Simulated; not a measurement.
**YSb: experiment and calculation**

**The experiment to reproduce.**

“Magnetoresistance and Shubnikov-de Hass oscillation in YSb”, 2016, arxiv:1604.05912 reports, for a powder of YSb: lattice constant a 6.1628 ± 0.0006 Å.

The results are compared with them further down.

These are results of an electronic-structure code, DFT PBE, scalar-relativistic, plane waves, PAW, not measurements.

Plane waves to 420 eV, a k mesh through Γ of 12×12×12 on the computed 2-atom cell and Gaussian smearing (0.10 eV); no spin polarisation.

Relaxed structure, symmetry kept:

```
CELL_PARAMETERS angstrom
0.00000 3.10215 3.10215
3.10215 0.00000 3.10215
3.10215 3.10215 0.00000
ATOMIC_POSITIONS crystal
Y 0.50000 0.50000 0.50000
Sb 0.00000 0.00000 0.00000
```

| Property | Result |
| --- | --- |
| Space group | Fm-3m (No. 225) |
| Volume per atom | 29.85 Å³ |
| Formation energy from the elements' standard states (uncorrected) | -1.182 eV/atom |
| Kohn–Sham band gap | none (metal) |
| Density of states at the Fermi level | 0.28 states/eV per cell |
| Löwdin character within 0.5 eV of the Fermi level | Y 4d 60 %, Sb 5p 37 % |
| Bader charges (e) | Y (1 in the cell) 1.63, Sb (1 in the cell) -1.63 |

Spin-orbit coupling is left out, which matters for the bands of heavy elements.

Measured lattice constant a of YSb: 6.1628 Å (powder; the paper above). This calculation gives 6.204 Å (+0.7 %). 2 values of this kind are on record (6.1628 to 6.163 Å); this one was drawn at random, those with a stated uncertainty first. The calculation is for 0 K without zero-point motion.

Cost: 3 timed runs behind this (inputs of 2 atoms) took 7.2 to 21 s of wall time each, on one thread of Arm Neoverse V1 (where recorded). Of these: PBE single point, 21 s. Launch command of the longest: `dft run input.yaml --threads 1 --pin off --max-ram 2560MiB --backend cpu --events-out ev --progress --plain --runs-dir out`. Some hosts were shared with other jobs. The program was a development build.
